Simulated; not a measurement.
## Choice of functional: TaC

```
CELL_PARAMETERS angstrom
0.00000 2.23390 2.23390
2.23390 0.00000 2.23390
2.23390 2.23390 0.00000
ATOMIC_POSITIONS crystal
Ta 0.00000 0.00000 0.00000
C 0.50000 0.50000 0.50000
```

Atoms are numbered in the order listed.

Conventional cell: a = 4.468 Å, b = 4.468 Å, c = 4.468 Å, α = 90.00°, β = 90.00°, γ = 90.00°. Ta (atom 1) has 6 C at 2.23 Å as nearest neighbours. C (atom 2) has 6 Ta at 2.23 Å as nearest neighbours.

The cell is the one relaxed in the Materials Project (mp-1086), not relaxed further here; entries there can be hypothetical.

Spin polarisation is left out, and whether a magnetic state lies lower isn't shown here.

No spin–orbit coupling, which matters for the heavy atoms here.

One fixed cell is solved with several functionals by full-potential LAPW, scalar-relativistically. A positive pressure means that the functional wants a larger cell.

Numerical set-up: a Γ-centred 13×13×13 k mesh, Fermi–Dirac smearing of 0.05 eV, basis error target 1 meV/atom, no spin polarisation.

| setting | P (GPa) | lowest level at Γ above −25 eV, from the valence-band top or, without a gap, the Fermi level (eV) |
| --- | --- | --- |
| r²SCAN | -1.38 | -21.15 |
| LDA | -12.28 | -20.55 |
| PBEsol | ? | -20.51 |
| PBE | ? | -20.59 |

Give the missing entry: row "PBE", column "P (GPa)".

1.65.

Give the missing entry: row "PBEsol", column "P (GPa)".

-6.38.

Cost: 4 timed runs behind this (inputs of 2 atoms) took 23 to 38 s of wall time each, on one thread (processor not recorded). The program was a development build.
